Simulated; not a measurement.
H2Se on a (100) slab of GaN (P6_3mc (No. 186)), 6 planes, outer planes GaN (top) and GaN (bottom), 1 a cell of 33.3 Å², relaxed and still whole (its atoms last):

```yaml
crystal:
  lattice:
    - [6.39313, 0.00000, 0.00000]
    - [0.00000, 5.20857, 0.00000]
    - [0.00000, 0.00000, 24.45938]
  atoms:
    - { symbol: Ga, position: [0.50000, 0.00081, 0.32707] }
    - { symbol: Ga, position: [0.00000, 0.00081, 0.32707] }
    - { symbol: N, position: [0.50000, 0.62419, 0.32707] }
    - { symbol: N, position: [0.00000, 0.62419, 0.32707] }
    - { symbol: Ga, position: [0.75000, 0.50081, 0.36480] }
    - { symbol: Ga, position: [0.25000, 0.50081, 0.36480] }
    - { symbol: N, position: [0.75000, 0.12419, 0.36480] }
    - { symbol: N, position: [0.25000, 0.12419, 0.36480] }
    - { symbol: Ga, position: [0.75000, 0.00081, 0.44025] }
    - { symbol: Ga, position: [0.25000, 0.00081, 0.44025] }
    - { symbol: N, position: [0.75000, 0.62419, 0.44025] }
    - { symbol: N, position: [0.25000, 0.62419, 0.44025] }
    - { symbol: Ga, position: [0.00123, 0.50013, 0.47641] }
    - { symbol: Ga, position: [0.49899, 0.50031, 0.47606] }
    - { symbol: N, position: [0.99999, 0.12360, 0.47732] }
    - { symbol: N, position: [0.49974, 0.12423, 0.47682] }
    - { symbol: Ga, position: [0.00006, 0.00488, 0.55652] }
    - { symbol: Ga, position: [0.49846, 0.00552, 0.55523] }
    - { symbol: N, position: [0.00187, 0.62741, 0.55432] }
    - { symbol: N, position: [0.49941, 0.62773, 0.55335] }
    - { symbol: Ga, position: [0.25172, 0.48085, 0.58681] }
    - { symbol: Ga, position: [0.75000, 0.46956, 0.57860] }
    - { symbol: N, position: [0.25012, 0.12280, 0.59134] }
    - { symbol: N, position: [0.74793, 0.12145, 0.59110] }
    - { symbol: Se, position: [0.26917, 0.76848, 0.67787] }
    - { symbol: H, position: [0.48669, 0.85442, 0.66760] }
    - { symbol: H, position: [0.34619, 0.55833, 0.71546] }
```

Level of theory: DFT PBE+D3(BJ), scalar-relativistic, plane waves, PAW. Settings: cutoff 420 eV, Γ-centred mesh 3×3×1 on the computed 27-atom cell, Gaussian smearing of 0.05 eV; no spin polarisation. The cell repeats along c with a dipole correction in the vacuum.

It binds with 0.95 eV a molecule against the clean slab and the free molecule (no zero-point or thermal terms); its shortest contact is Se–Ga 2.69 Å. Take first-order desorption with no barrier to adsorption, no reaction on the face and an assumed prefactor of 10^13 s⁻¹.

(1) How long does a molecule stay at 473 K?

(2) Where does its peak lie in a desorption experiment heated at 2 K/s?

(3) Another start (random tilt) ends as H + HSe with E_ads = -2.91 eV (negative is bound). What does this add?

The clean reference is an ideal cut relaxed in this small cell. Real faces with dangling bonds reconstruct or are passivated, and a lower clean face would weaken the binding, shorten τ and lower T_p.

Answers

(1) τ = ν⁻¹·exp(E/k_BT) with k_BT = 0.0408 eV: E/k_BT = 23.3, so τ ≈ 1×10^-3 s. At about one hit a site a second (10⁻⁶ mbar) the coverage is near τ × 1 s⁻¹, so a layer needs roughly 8×10^-4 mbar.

(2) The peak obeys E/(k_B·T_p²) = (ν/β)·exp(−E/k_BT_p). Solving gives T_p ≈ 348 K (E/k_BT_p = 31.6). An error of 0.1 eV in E moves it by about 37 K, and larger molecules have larger prefactors, which lowers it.

(3) The reacted state lies 1.96 eV below the whole molecule, and a relaxation reached it with no barrier from that start. The whole molecule may then be a precursor, and τ and T_p above hold only if it doesn't react first.

Wall time of the runs, where recorded: PBE+D3(BJ) cell relaxation (4 atoms), 4.7 s on 8 threads; PBE+D3(BJ) single point (3 runs, 3 to 27 atoms), 2.7 to 36 s each on 4 threads; PBE+D3(BJ) relaxation (5 runs, 3 to 27 atoms), 12 s to 21 min each on 4 threads. They ran on various Arm Neoverse and Intel Xeon processors. Launch command of the longest: `dft run input.yaml --threads 4 --pin off --max-ram 10240MiB --backend cpu --events-out ev --progress --plain --runs-dir out`. This isn't a like-for-like benchmark. The hosts were shared, so the times are rough. The program was a development build.
